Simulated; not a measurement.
The system is HgS.

```
Hg S
1.0
     0.00000    2.79076    2.79076
     2.79076    0.00000    2.79076
     2.79076    2.79076    0.00000
Hg S
1 1
Cartesian
  0.0000 0.0000 0.0000
  2.7908 2.7908 2.7908
```

Measurements of this composition are mostly on another form, of space group No. 152.

```yaml
Program: an electronic-structure code
Task: single point
Functional: PBE
Potentials_or_basis: all-electron LAPW, scalar-relativistic
Cutoff: 202 eV (chosen from the basis error)
Basis_error_allowed: 0.001 eV/atom
k_mesh: 8 × 8 × 8
Occupations: fermi-dirac, width 0.05 eV
Spin: no spin polarisation
```

On this cell: pressure -0.6 GPa; largest force zero by symmetry; band gap on the k mesh none (metal or under the smearing width).

The same run follows on a disturbed copy (atoms moved at random, drawn with an rms of 0.05 Å):

```
CELL_PARAMETERS angstrom
0.00000 2.79076 2.79076
2.79076 0.00000 2.79076
2.79076 2.79076 0.00000
ATOMIC_POSITIONS crystal
Hg 0.98708 0.00570 0.00066
S 0.50421 0.49313 0.50371
```

Question: What changes?

Answer: The energy (extrapolated to zero smearing) moves by +1.5 meV/atom; pressure -0.5 GPa; largest force 0.095 eV/Å; band gap on the k mesh none (metal or under the smearing width).

Forces in eV/Å, atoms in the order of the input:
```
Hg  -0.039  0.085  0.018
S    0.039 -0.085 -0.018
```

Stress tensor (GPa, compression positive):
```
-0.57  0.02  0.00
 0.02 -0.40 -0.01
 0.00 -0.01 -0.60
```

Of two timed runs behind this (PBE single point; inputs of 2 atoms), the shorter took 6.4 s of wall time and the longer 72 s, on one thread of Intel Xeon Platinum 8375C (Ice Lake). Launch command: `dft run input.yaml --threads 1 --pin off --max-ram 3072MiB --backend cpu --events-out ev --progress --plain --runs-dir out`. The hosts were shared, and the program was a development build.
